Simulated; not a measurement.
**Structure relaxation of K2SnHgTe4**

Computed with an electronic-structure code, DFT PBE, scalar-relativistic, plane waves, PAW. Cutoff 420 eV, Γ-centred k mesh, Gaussian smearing, no spin polarisation in the final step.

A relaxed cell is given with its space group left out.

```yaml
crystal:
  lattice:
    - [-4.39713, 4.39713, 3.73601]
    - [4.39713, -4.39713, 3.73601]
    - [4.39713, 4.39713, -3.73601]
  atoms:
    - { symbol: K, position: [0.50000, 0.00000, 0.50000] }
    - { symbol: K, position: [0.00000, 0.50000, 0.50000] }
    - { symbol: Sn, position: [0.00000, 0.00000, 0.00000] }
    - { symbol: Hg, position: [0.50000, 0.50000, 0.00000] }
    - { symbol: Te, position: [0.58745, 0.93768, 0.00000] }
    - { symbol: Te, position: [0.93768, 0.58745, 0.00000] }
    - { symbol: Te, position: [0.06232, 0.06232, 0.64978] }
    - { symbol: Te, position: [0.41255, 0.41255, 0.35022] }
```

The zero of energy is the elements' standard structures at the same level; no fitted shifts are applied.

**Question.** What space group does it have?

**Answer.** I-42m (No. 121). Conventional cell: a = 8.794 Å, c = 7.472 Å. Around K lie 8 Te at 3.70–3.79 Å, 2 K at 3.74 Å, 2 Hg at 4.40 Å and 2 Sn at 4.40 Å; Sn has 4 Te at 2.81 Å; Hg is coordinated by 4 Te at 2.93 Å; Te is coordinated by 1 Sn at 2.81 Å and 1 Hg at 2.93 Å.

**Question.** How far does it lie from the elements in energy?

**Answer.** -0.568 eV/atom.

**Question.** Is it a metal?

**Answer.** No, the gap on the 6×6×6 mesh is 0.50 eV.

The final run used a 6×6×6 mesh on its 8-atom cell and 0.02 eV smearing. Spin–orbit coupling is left out.

Cost: 2 runs of about 3.1 core-minutes in all, on Arm Neoverse V2 (shared hosts).